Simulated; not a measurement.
Runs of the program on TiRh. It takes space group Pm-3m (No. 221, cubic). Conventional cell: a = 3.115 Å, b = 3.115 Å, c = 3.115 Å, α = 90.00°, β = 90.00°, γ = 90.00°. Rh (site symmetry m-3m) has 8 Ti at 2.70 Å as nearest neighbours. Ti (site symmetry m-3m) has 8 Rh at 2.70 Å as nearest neighbours. The cell comes from a database or a generator and needn't be the stable form of this composition.

```tsv
task	level	spin	cell	k mesh	cutoff (eV)	points for each segment of the path	gap on the mesh (eV)	pressure (GPa)	relaxed volume (Å³/atom)
band structure	HSE03	off	as given	5 × 5 × 5	420	4	none	(a)	-
single point	r2SCAN0	off	as given	5 × 5 × 5	500	-	none	-9.9	-
band structure	HSEsol	off	as given	5 × 5 × 5	420	4	none	-12.3	-
relaxation of cell and atoms	HSE03	off	relaxed	5 × 5 × 5	420	-	none	0.0	(c)
relaxation of cell and atoms	B3LYP	off	relaxed	5 × 5 × 5	420	-	none	0.0	15.04
single point	r2SCAN50	off	as given	5 × 5 × 5	500	-	none	-14.1	-
single point	PBE0	off	as given	5 × 5 × 5	420	-	none	-7.9	-
single point	HSE06	SOC, no magnetisation	as given	4 × 4 × 4	420	-	none	(b)	-
```

Alike in all rows: potentials or basis built-in PAW; smearing fermi-dirac 0.05 eV; the mesh is coarse, so values aren't converged.

Problem. Estimate the missing entries.

Solution. (a) -7.0; (b) -4.9; (c) 14.57.

Caveats: all runs use coarse meshes; the PAW data sets come from PBE, with cores solved anew for the run's functional, which leaves a small shift of forces and pressure; the thresholds are loose for stress (some runs); the plane-wave basis is chosen anew once the cell has moved, so the energies of steps on either side of that aren't comparable (some runs).

A k mesh can miss the band edges, and rows without SOC leave out spin-orbit coupling on Rh.

A gap of «none» marks a metal or a gap under the smearing width.

Timing: 8 timed runs behind this (inputs of 2 atoms) needed 9 to 40 s of wall time each (median 24 s), on one NVIDIA H100 GPU, with 2 threads of AMD EPYC 7R13 (Zen 3). For example: PBE0 single point, 9 s; r2SCAN50 single point, 14 s; HSEsol band structure, 24 s; HSE03 band structure, 24 s; HSE06 single point with spin-orbit coupling, 36 s; HSE03 cell relaxation, 40 s. The times give a sense of scale, and aren't a controlled comparison. The hosts were shared, and the program was a development build.
